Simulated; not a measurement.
# SiO2 (I-42d): phonons with PBE

Aim: the phonons of SiO2 with PBE.

Program: an electronic-structure code. These are calculated values, not measurements. Logs are shortened: lines on timing, memory, paths and dates and some standing lists are left out, and cuts for length are marked.

### 1 Starting point

The structure is tetragonal, space group I-42d (No. 122). Conventional cell: a = 4.955 Å, b = 4.955 Å, c = 7.311 Å, α = 90.00°, β = 90.00°, γ = 90.00°. Si (site symmetry -4) has 4 O at 1.61 Å as nearest neighbours. O (site symmetry 2) has 2 Si at 1.61 Å as nearest neighbours.

The cell comes from a database or a generator and needn't be the stable form of this composition.

### 2 Phonons, PBE

input.yaml

```yaml
crystal:
  lattice:
    - [-2.4772904627, 2.4772904627, 3.6556712422]
    - [2.4772904627, -2.4772904627, 3.6556712422]
    - [2.4772904627, 2.4772904627, -3.6556712422]
  atoms:
    - { symbol: Si, position: [0.75, 0.25, 0.5] }
    - { symbol: Si, position: [0.0, 0.0, 0.0] }
    - { symbol: O, position: [0.875, 0.02821387, 0.65321387] }
    - { symbol: O, position: [0.77821387, 0.125, 0.15321387] }
    - { symbol: O, position: [0.97178613, 0.625, 0.84678613] }
    - { symbol: O, position: [0.375, 0.22178613, 0.34678613] }
kpoints:
  mp_grid: { grid: [8, 8, 8] }
scf:
  occupations: { method: fermi_dirac, width: 0.05 }
hamiltonian:
  xc: pbe
  pseudopotentials: { kind: all_electron, lapw: { basis_error: 0.002 } }
output: {}
phonons:
  method: fd
  supercell: [1, 1, 1]
```

Potentials or basis: all-electron LAPW, scalar-relativistic.

The run is started by

```console
$ dft run input.yaml --threads 4 --pin off --max-ram 12288MiB --backend cpu --events-out ev --progress --plain --runs-dir out
```

The program printed:

```text
Warning: RAYON_NUM_THREADS=4 ignored (pool sized by the plan → 4); use --threads N
LAPW: plane waves up to 11.960 Å⁻¹, error target 2.0e-3 eV per atom; small_component_spin mean_spin; O in spheres of 0.752 Å, 8 of its electrons in bands, Dirac shells []; Si in spheres of 0.812 Å, 12 of its electrons in bands, Dirac shells [] (how accurate: hamiltonian.pseudopotentials.lapw.basis_error, Limitations)
Engine: dft, aarch64-unknown-linux-gnu
Pseudopotentials: kind: all_electron
Pseudopotential: Si, LAPW, valence charge 12, lapw/all_electron/scalar/gaussian/Si, Koelling and Harmon's equation, gaussian nucleus
Pseudopotential: O, LAPW, valence charge 8, lapw/all_electron/scalar/gaussian/O, Koelling and Harmon's equation, gaussian nucleus
Functional definition: PBE
  parameter kappa = 0.804
  parameter beta = 0.06672455060314922
  exchange = pbe_x(kappa = kappa, mu = beta*pi^2/3)
  correlation = pbe_c(beta = beta)
Crystal: 6 atoms, lattice volume = 89.739 Å³
Basis set: ecut = 545.0278000188232 eV, 2589 PW (Γ), exchange–correlation at level 2
Bands: 34, of which v1, the nominal top of the filled ones, is band 28 counted from 1 (27 counted from 0)
Symmetry: 8 space group operations
k-points: 59 of 512 (time reversal used)
Non-local potential: Si, projectors of the file, none
Non-local potential: O, projectors of the file, none
Initial density: superposition of atomic densities (chi_scale 0.1, normalization cell, long waves kept (reshape's long-wave potential 0.05 eV rms))
Initial wavefunctions: plane waves of lowest kinetic energy (no species holds an atomic orbital)
Functional: x = pbe(κ = 0.804, μ = 0.2195149727645171), c = pbe(β = 0.06672455060314922)
iter 1 solved again at ethr=2.72e-2 eV; its pass at ethr=1.00e-1 eV (dr2=1.52e1 eV) is discarded
SCF iter   1: F=—  HF=-23991.335929 eV  |F-HF|=—  |Δ(HF+E_count)|=         —  Δρ=1.35e-1  dr2=1.52e1  ethr=2.72e-2  ⟨swp⟩=2.1  Hψ=14283  notcnv=0
preconditioner: auto → Resta (q_TF=auto, 2.522 Å⁻¹)  ε∞=2.4  [insulator: Δε(μ)=8.170 eV  Ē_g=18.542 eV  σ=0.050 eV  W_gap=1.00  n_scr=22 (ndim 8)  ℏωp=22.2 eV  f_vac=0.253  D(μ)=0.00/eV (n_scr^D=0)  ε∞_Penn≈2.4]
iter 2 solved again at ethr=8.07e-4 eV; its pass at ethr=2.72e-2 eV (dr2=4.52e-1 eV) is discarded
SCF iter   2: F=—  HF=-23984.976666 eV  |F-HF|=—  |Δ(HF+E_count)|=    6.36e0  Δρ=3.04e-2  dr2=4.52e-1  ethr=8.07e-4  ⟨swp⟩=2.1  Hψ=10624  notcnv=0
SCF iter   3: F=—  HF=-23984.864474 eV  |F-HF|=—  |Δ(HF+E_count)|=         —  Δρ=2.08e-2  dr2=3.72e-1  ethr=8.07e-4  ⟨swp⟩=3.0  Hψ=5867  notcnv=0
the basis was enlarged: its passes take 3.4 MiB over the memory plan, 4 of 4 planned eigensolver slots
SCF iter   4: F=—  HF=-23984.855880 eV  |F-HF|=—  |Δ(HF+E_count)|=   8.59e-3  Δρ=3.65e-3  dr2=1.01e-2  ethr=6.64e-4  ⟨swp⟩=3.0  Hψ=6189  notcnv=0
SCF iter   5: F=—  HF=-23984.860467 eV  |F-HF|=—  |Δ(HF+E_count)|=   4.59e-3  Δρ=5.57e-4  dr2=4.23e-4  ethr=1.80e-5  ⟨swp⟩=3.0  Hψ=6077  notcnv=0
SCF iter   6: F=—  HF=-23984.860748 eV  |F-HF|=—  |Δ(HF+E_count)|=   2.82e-4  Δρ=1.22e-4  dr2=1.79e-5  ethr=7.56e-7  ⟨swp⟩=3.0  Hψ=5973  notcnv=0
SCF iter   7: F=—  HF=-23984.860751 eV  |F-HF|=—  |Δ(HF+E_count)|=   2.66e-6  Δρ=2.26e-5  dr2=3.65e-7  ethr=3.20e-8  ⟨swp⟩=3.0  Hψ=5723  notcnv=0
SCF iter   8: F=—  HF=-23984.860752 eV  |F-HF|=—  |Δ(HF+E_count)|=   1.38e-6  Δρ=6.29e-6  dr2=3.44e-8  ethr=6.52e-10  ⟨swp⟩=3.0  Hψ=5797  notcnv=0
SCF iter   9: F=—  HF=-23984.860753 eV  |F-HF|=—  |Δ(HF+E_count)|=   8.72e-8  Δρ=1.29e-6  dr2=1.50e-9  ethr=6.14e-11  ⟨swp⟩=3.0  Hψ=5745  notcnv=0
SCF iter  10: F=-23984.860753 eV  HF=-23984.860753 eV  |F-HF|=9.46e-11  |Δ(HF+E_count)|=   2.02e-9  Δρ=1.73e-7  dr2=2.47e-11  ethr=1.07e-11 (applied; sched 2.68e-12)  ⟨swp⟩=3.0  Hψ=5612  notcnv=0
SCF 1 converged in 10 iterations: F = -23984.860753 eV  dr2 = 2.47e-11
Symmetry: 1 space group operations
k-points: 260 of 512 (time reversal used)
[... 39 lines left out ...]
preconditioner: auto → Resta (q_TF=auto, 2.522 Å⁻¹)  ε∞=2.8  [insulator: Δε(μ)=5.924 eV  Ē_g=16.684 eV  σ=0.050 eV  W_gap=1.00  n_scr=22 (ndim 8)  ℏωp=22.2 eV  f_vac=0.346  D(μ)=0.00/eV (n_scr^D=0)  ε∞_Penn≈2.8]
SCF iter   2: F=—  HF=-23984.861893 eV  |F-HF|=—  |Δ(HF+E_count)|=   2.62e-4  Δρ=3.57e-4  dr2=1.34e-4  ethr=1.28e-6  ⟨swp⟩=3.0  Hψ=24839  notcnv=0
SCF iter   3: F=—  HF=-23984.861849 eV  |F-HF|=—  |Δ(HF+E_count)|=   4.43e-5  Δρ=1.35e-4  dr2=1.60e-5  ethr=2.39e-7  ⟨swp⟩=3.0  Hψ=25501  notcnv=0
iter 4 solved again at ethr=2.82e-9 eV; its pass at ethr=2.86e-8 eV (dr2=1.58e-6 eV) is discarded
SCF iter   4: F=—  HF=-23984.861842 eV  |F-HF|=—  |Δ(HF+E_count)|=   6.81e-6  Δρ=4.53e-5  dr2=1.58e-6  ethr=2.82e-9  ⟨swp⟩=2.0  Hψ=43167  notcnv=0
SCF iter   5: F=—  HF=-23984.861842 eV  |F-HF|=—  |Δ(HF+E_count)|=   3.58e-8  Δρ=1.06e-5  dr2=9.98e-8  ethr=2.82e-9  ⟨swp⟩=3.0  Hψ=25220  notcnv=0
SCF iter   6: F=—  HF=-23984.861842 eV  |F-HF|=—  |Δ(HF+E_count)|=   3.55e-9  Δρ=4.23e-6  dr2=2.14e-8  ethr=1.78e-10  ⟨swp⟩=3.0  Hψ=25217  notcnv=0
SCF iter   7: F=—  HF=-23984.861842 eV  |F-HF|=—  |Δ(HF+E_count)|=   1.71e-8  Δρ=1.06e-6  dr2=1.70e-9  ethr=3.82e-11  ⟨swp⟩=3.0  Hψ=25214  notcnv=0
SCF iter   8: F=-23984.861842 eV  HF=-23984.861842 eV  |F-HF|=1.82e-10  |Δ(HF+E_count)|=   1.07e-9  Δρ=2.97e-7  dr2=1.02e-10  ethr=9.70e-12 (applied; sched 3.03e-12)  ⟨swp⟩=2.8  Hψ=22382  notcnv=0
SCF 5 converged in 8 iterations: F = -23984.861842 eV  dr2 = 1.02e-10
iter 1 solved again at ethr=1.43e-6 eV; its pass at ethr=1.00e-1 eV (dr2=7.99e-4 eV) is discarded
SCF iter   1: F=—  HF=-23984.858321 eV  |F-HF|=—  |Δ(HF+E_count)|=         —  Δρ=8.08e-4  dr2=7.22e-4  ethr=1.43e-6  ⟨swp⟩=6.3  Hψ=78502  notcnv=0
preconditioner: auto → Resta (q_TF=auto, 2.522 Å⁻¹)  ε∞=2.8  [insulator: Δε(μ)=5.932 eV  Ē_g=16.702 eV  σ=0.050 eV  W_gap=1.00  n_scr=22 (ndim 8)  ℏωp=22.2 eV  f_vac=0.347  D(μ)=0.00/eV (n_scr^D=0)  ε∞_Penn≈2.8]
SCF iter   2: F=—  HF=-23984.858056 eV  |F-HF|=—  |Δ(HF+E_count)|=   2.65e-4  Δρ=3.57e-4  dr2=1.34e-4  ethr=1.29e-6  ⟨swp⟩=3.0  Hψ=24854  notcnv=0
SCF iter   3: F=—  HF=-23984.858012 eV  |F-HF|=—  |Δ(HF+E_count)|=   4.44e-5  Δρ=1.35e-4  dr2=1.58e-5  ethr=2.39e-7  ⟨swp⟩=3.0  Hψ=25483  notcnv=0
SCF iter   4: F=—  HF=-23984.858005 eV  |F-HF|=—  |Δ(HF+E_count)|=   6.69e-6  Δρ=4.53e-5  dr2=1.59e-6  ethr=2.83e-8  ⟨swp⟩=3.0  Hψ=25250  notcnv=0
iter 5 solved again at ethr=1.87e-10 eV; its pass at ethr=2.84e-9 eV (dr2=1.05e-7 eV) is discarded
SCF iter   5: F=—  HF=-23984.858005 eV  |F-HF|=—  |Δ(HF+E_count)|=   3.44e-8  Δρ=1.10e-5  dr2=1.05e-7  ethr=1.87e-10  ⟨swp⟩=2.0  Hψ=43160  notcnv=0
SCF iter   6: F=—  HF=-23984.858005 eV  |F-HF|=—  |Δ(HF+E_count)|=   2.21e-9  Δρ=4.30e-6  dr2=2.22e-8  ethr=1.87e-10  ⟨swp⟩=3.0  Hψ=25217  notcnv=0
SCF iter   7: F=—  HF=-23984.858005 eV  |F-HF|=—  |Δ(HF+E_count)|=   1.67e-8  Δρ=1.06e-6  dr2=1.74e-9  ethr=3.96e-11  ⟨swp⟩=3.0  Hψ=25209  notcnv=0
SCF iter   8: F=-23984.858005 eV  HF=-23984.858005 eV  |F-HF|=1.38e-10  |Δ(HF+E_count)|=   1.92e-9  Δρ=2.86e-7  dr2=9.23e-11  ethr=9.81e-12 (applied; sched 3.10e-12)  ⟨swp⟩=2.9  Hψ=22454  notcnv=0
SCF 6 converged in 8 iterations: F = -23984.858005 eV  dr2 = 9.23e-11
SCF converged after 10 iterations
Free energy (F): -23984.860753 eV
Harris-Foulkes:  -23984.860753 eV  (|F-HF|=9.46e-11)
Internal energy: -23984.860753 eV  (E = F + TS)
E sigma→0 (E₀):  -23984.860753 eV
Fermi energy:    4.419145 eV
--- Per-component energies (eV) ---
  E_band       = -5749.230647
  E_kinetic    = 24022.378725
  E_xc         = -2077.118644
  E_electrostatic = -45930.120834  (all electrons and nuclei)
  E_smearing   = -0.000000  (= −TS)
  E_closure    = 0.000000  (closes the sum)
  E_atoms      = -23937.327779  (free atoms, spherical and without spin; not in F)
  Σ components = -23984.860753   (vs F -23984.860753, Δ=0.00e0)
  Basis errors (estimates in eV, not in F): energy 1.1e-3 per atom: plane waves 9.8e-4 (6.4e-4 summed), levels above the bands 3.7e-76, relativity 1.2e-7, radial functions 9.8e-5, core shells 2.7e-10; eigenvalues (radial functions only) 6.7e-6; not estimated: angular momenta, meshes, grids; target (lapw.basis_error) 2.0e-3; muffin-tin radii O 0.752 Å, Si 0.812 Å
--- Forces (eV/Å), atoms counted from 1 ---
  atom   1  Si     0.00000000     0.00000000     0.00000000
  atom   2  Si     0.00000000     0.00000000     0.00000000
  atom   3  O     -0.27058292    -0.00000000    -0.00000000
  atom   4  O      0.00000000    -0.27058292     0.00000000
  atom   5  O      0.00000000     0.27058292     0.00000000
  atom   6  O      0.27058292    -0.00000000     0.00000000
  max |Σ_I F_I| component: 1.69e-17 eV/Å
--- Band table (eV; the first three rows and the last of 59) ---
  k-point 0: bands = ["-501.9499", "-501.9499", "-501.9499", "-501.9499", "-130.6730", "-130.6729", "-86.7329", "-86.7329", "-86.7323", "-86.7323", "-86.7297", "-86.7291", "-17.8301", "-15.7512", "-15.7512", "-15.6915", "-7.8370", "-4.1351", "-4.1351", "-3.8686", "-1.1660", "-0.7344", "-0.2280", "-0.2280", "-0.1741", "0.6675", "1.3663", "1.3663", "7.2973", "10.2257", "12.0366", "12.0366", "12.1108", "13.3765"]
  k-point 1: bands = ["-501.9499", "-501.9499", "-501.9499", "-501.9499", "-130.6730", "-130.6729", "-86.7329", "-86.7329", "-86.7323", "-86.7323", "-86.7297", "-86.7291", "-17.7665", "-15.8558", "-15.7551", "-15.6994", "-7.6751", "-4.2748", "-4.0569", "-3.7839", "-1.2075", "-0.6813", "-0.4179", "-0.2378", "-0.2311", "0.6980", "1.3185", "1.3204", "7.6302", "10.4245", "11.4914", "11.9055", "12.6869", "13.1104"]
  k-point 2: bands = ["-501.9499", "-501.9499", "-501.9499", "-501.9499", "-130.6730", "-130.6729", "-86.7329", "-86.7328", "-86.7324", "-86.7324", "-86.7296", "-86.7292", "-17.5809", "-16.1354", "-15.7634", "-15.7205", "-7.2278", "-4.6297", "-3.8500", "-3.6233", "-1.3178", "-0.7895", "-0.5759", "-0.4112", "-0.2054", "0.7198", "1.1959", "1.2108", "8.4934", "10.8799", "11.1659", "11.6649", "12.8667", "13.0162"]
  k-point 58: bands = ["-501.9499", "-501.9499", "-501.9499", "-501.9499", "-130.6730", "-130.6730", "-86.7329", "-86.7329", "-86.7323", "-86.7323", "-86.7294", "-86.7294", "-16.9103", "-16.9103", "-15.7848", "-15.7848", "-5.6857", "-5.6857", "-3.5533", "-3.5533", "-1.1209", "-1.1209", "-0.7178", "-0.7178", "-0.1062", "-0.1062", "1.0483", "1.0483", "10.3006", "10.3006", "11.6599", "11.6599", "13.1036", "13.1036"]
--- Phonons: 5 displaced members + reference (amplitude 0.01 Å, Σ member SCF iterations 39) ---
  symmetry images taken by strict's conditions (phonons.symmetry_images: auto; settled by no image being taken that strict refuses)
  ASR residual: 7.048e-3 → 0.000e0 eV/Å²; symmetrization residual: 4.613e-3 eV/Å²
  largest component of a force at the reference: 2.7e-1 eV/Å
  ASR residual per site (eV/Å²): 7.05e-3 7.05e-3 4.66e-3 4.66e-3 4.66e-3 4.66e-3
  Γ frequencies (cm⁻¹): 0.00 0.00 0.00 96.26 96.26 315.53 350.97 408.66 415.49 438.93 438.93 766.01 779.10 779.10 1084.20 1094.12 1094.12 1129.93
  density of states and harmonic sums: on the 15×15×18 q-mesh, interpolated from the force constants of a 1×1×1 supercell (no non-analytic term)
  largest difference from the sums on the solved wave vectors: F 2.42e-1 eV, S 5.01e-4 and C_V 2.58e-4 eV/K
  zero-point energy: 0.615909 eV/cell   skipped modes (ω ≤ 0): 3   left out of the sums: 4.12e-5 of the cell's modes: C_V's classical limit lies that fraction below 3 k_B per atom; for a crystal, a wire or a layer, F and S can be off by more, and a phonons.interpolated_qmesh denser along its periods is the remedy for the sampling
```

Run time: 22 min. Hardware: 4 threads of Arm Neoverse V1, shared host; peak memory 2.6 GiB.

Results:

```yaml
Free_energy: -23984.8608 eV
Largest_force: 0.271 eV/Å
Band_gap_on_the_k_mesh: 5.93 eV, direct
Highest_phonon_frequency_at_Γ_LO-TO_splitting_left_out: 1130 cm⁻¹
```

Forces in eV/Å, atoms in the order of the input:
```
Si   0.000  0.000  0.000
Si   0.000  0.000  0.000
O   -0.271  0.000  0.000
O    0.000 -0.271  0.000
O    0.000  0.271  0.000
O    0.271  0.000  0.000
```

Phonon frequencies in cm⁻¹ (negative: imaginary):
```tsv
q point	frequencies
(0.000, 0.000, 0.000)	0 0 0 96 96 316 351 409 415 439 439 766 779 779 1084 1094 1094 1130
```

A k mesh can miss the band edges. As with any semilocal functional, this PBE gap is likely too small.
